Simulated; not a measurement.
Runs of the program on InBi. The structure is tetragonal, space group P4/nmm (No. 129). Conventional cell: a = 4.959 Å, b = 4.959 Å, c = 4.840 Å, α = 90.00°, β = 90.00°, γ = 90.00°. Bi (site symmetry 4mm) is surrounded by 4 In at 3.12 Å. In (site symmetry -4m2) has 4 Bi at 3.12 Å and 4 In at 3.51 Å as nearest neighbours.

| task | level | spin | cell | cutoff (eV) | points for each segment of the path | gap on the mesh (eV) | pressure (GPa) | V0 of scaled cells (Å³/atom) | relaxed volume (Å³/atom) | B0 (GPa) | largest force (eV/Å) |
| --- | --- | --- | --- | --- | --- | --- | --- | --- | --- | --- | --- |
| equation of state | PBEsol | SOC, no magnetisation | as given | 420 | - | - | - | 29.74 | - | (c) | - |
| band structure | LDA | off | as given | 420 | 14 | none | -2.3 | - | - | - | 0.11 |
| relaxation of cell and atoms | RPBE | off | relaxed | 420 | - | - | 0.0 | - | 32.49 | - | - |
| relaxation of cell and atoms | BLYP | off | relaxed | 420 | - | - | 0.0 | - | 35.92 | - | - |
| equation of state | LDA | SOC, no magnetisation | as given | 420 | - | - | - | (a) | - | 49 | - |
| relaxation of cell and atoms | r2SCAN | off | relaxed | 500 | - | - | 0.0 | - | (b) | - | - |
| relaxation of cell and atoms | PBEsol | off | relaxed | 420 | - | - | 0.0 | - | 29.17 | - | - |
| band structure | r2SCAN | SOC, no magnetisation | as given | 500 | 14 | none | 1.6 | - | - | - | 0.27 |

Alike in all rows: potentials or basis built-in PAW; k mesh 6 × 6 × 6; smearing fermi-dirac 0.05 eV.

Task: Estimate the missing entries.

Result: (a) 28.82; (b) 31.35; (c) 45.

Caveats: the PAW data sets come from PBE, with cores solved anew for the run's functional, which leaves a small shift of forces and pressure (some runs); spin-orbit coupling is left out, which moves the levels of the heavy elements (some runs); the plane-wave basis is chosen anew once the cell has moved, so the energies of steps on either side of that aren't comparable (some runs); the cell was scaled at fixed shape and fractional positions, which overstates the stiffness of a crystal with free parameters, most of all of layers and chains (some runs); the volume moved by over 15 % (some runs); the volume moved by +21 % from the deposited cell, more than functionals usually miss (some runs).

A k mesh can miss the band edges, and rows without SOC leave out spin-orbit coupling on Bi, In.

A gap of «none» marks a metal or a gap under the smearing width.

Runs at the PBE level aren't shown here.

Time and hardware: 8 timed runs behind this (inputs of 4 atoms) took 17 s to 5.5 min of wall time each (median 73 s), on 2 threads of Arm Neoverse V1. For example: PBEsol cell relaxation, 17 s; LDA band structure, 18 s; BLYP cell relaxation, 57 s; r2SCAN cell relaxation, 90 s; LDA equation of state with spin-orbit coupling, 4.3 min; r2SCAN band structure with spin-orbit coupling, 5.5 min. Launch command of the longest: `dft run input.yaml --threads 2 --pin off --max-ram 5120MiB --backend cpu --events-out ev --progress --plain --runs-dir out`. This isn't a like-for-like benchmark. The hosts were shared, and the program was a development build.
